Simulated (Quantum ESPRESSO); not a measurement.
## NbB2: single point with PBEsol

Crystal: NbB2.

```xyz
3
Lattice="3.0860 0.0000 0.0000 -1.5430 2.6726 0.0000 0.0000 0.0000 3.3060" Properties=species:S:1:pos:R:3 pbc="T T T"
Nb    0.0000    0.0000    0.0000
B     1.5430    0.8909    1.6530
B     0.0000    1.7817    1.6530
```

- Program: Quantum ESPRESSO 7.5
- Task: single point
- Functional: PBEsol
- Potentials or basis: SG15 PBE 1.2
- Cutoff: 952 eV
- Density cutoff: 3810 eV
- k mesh: 6 × 6 × 6
- Occupations: fermi-dirac, width 0.05 eV
- Spin: no spin polarisation

```yaml
Pressure: 1.2 GPa
Band_gap_on_the_k_mesh: none (metal or under the smearing width)
```

Stress tensor (GPa, compression positive):
```
1.54 0.00 0.00
0.00 1.54 0.00
0.00 0.00 0.62
```

Levels at points of the mesh, in eV from the Fermi level:
| k point | band 6 | band 7 | band 8 | band 9 | band 10 | band 11 | band 12 | band 13 |
| --- | --- | --- | --- | --- | --- | --- | --- | --- |
| (0.00, 0.00, 0.00) | -4.32 | -4.32 | -4.31 | -3.14 | 1.37 | 1.37 | 3.22 | 3.22 |
| (0.00, 0.00, -0.50) | -8.64 | -1.94 | -1.94 | -1.71 | -1.71 | -1.12 | -1.12 | 0.70 |
| (0.00, -0.50, 0.00) | -9.76 | -5.24 | -4.48 | -4.23 | 0.42 | 1.78 | 2.72 | 3.33 |
| (0.00, -0.50, -0.50) | -8.16 | -6.28 | -5.85 | -3.36 | 2.27 | 3.11 | 3.70 | 5.21 |

Wall time 3.3 s on 4 MPI ranks on Arm Neoverse V1 (shared host), peak memory 0.2 GiB a rank.

Caveat: the k mesh is coarse (spacing up to 0.39 Å⁻¹), so the values aren't converged; the potentials were made for another functional, which shifts forces and pressure.
